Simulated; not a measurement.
The system is ScAs.

```
As Sc
1.0
     0.00000    2.73200    2.73200
     2.73200    0.00000    2.73200
     2.73200    2.73200    0.00000
As Sc
1 1
Direct
  0.50000 0.50000 0.50000
  0.00000 0.00000 0.00000
```

- Program: an electronic-structure code
- Task: relaxation of cell and atoms
- Functional: B3LYP
- Potentials or basis: built-in PAW
- Cutoff: 420 eV (not typed: the program's choice for these potentials)
- k mesh: 4 × 4 × 4
- Occupations: fermi-dirac, width 0.05 eV
- Spin: no spin polarisation

At the start: volume 20.39 Å³/atom.

**Question.** How do energy, volume and symmetry change on relaxing?

**Answer.** It ends after 5 steps and the volume is 21.07 Å³/atom (+3.3 %); space group Fm-3m (No. 225, to 0.05 Å).

Step by step:
```tsv
step	energy change (eV)	largest force (eV/Å)	volume (Å³)
1	0.0000	0.0000	40.78
2	-0.0044	0.0000	43.28
3	-0.0125	0.0000	42.21
4	-0.0126	0.0000	42.15
5	-0.0128	0.0000	42.15
```

Final structure:
```
As Sc
1.0
     0.00000    2.76217    2.76217
     2.76217    0.00000    2.76217
     2.76217    2.76217    0.00000
As Sc
1 1
Direct
  0.50000 0.50000 0.50000
  0.00000 0.00000 0.00000
```

Caveat: the k mesh is coarse (spacing up to 0.50 Å⁻¹), so the values aren't converged, least of all with exact exchange; the plane-wave basis is chosen anew once the cell has moved, so the energies of steps on either side of that aren't comparable; the PAW data sets come from PBE, with cores solved anew for the run's functional, which leaves a small shift of forces and pressure.

Run time: the B3LYP cell relaxation behind this (2 atoms in its input) needed 55 s of wall time on one NVIDIA H100 GPU, with 2 threads of AMD EPYC 7R13 (Zen 3). The host was shared, and the program was a development build.
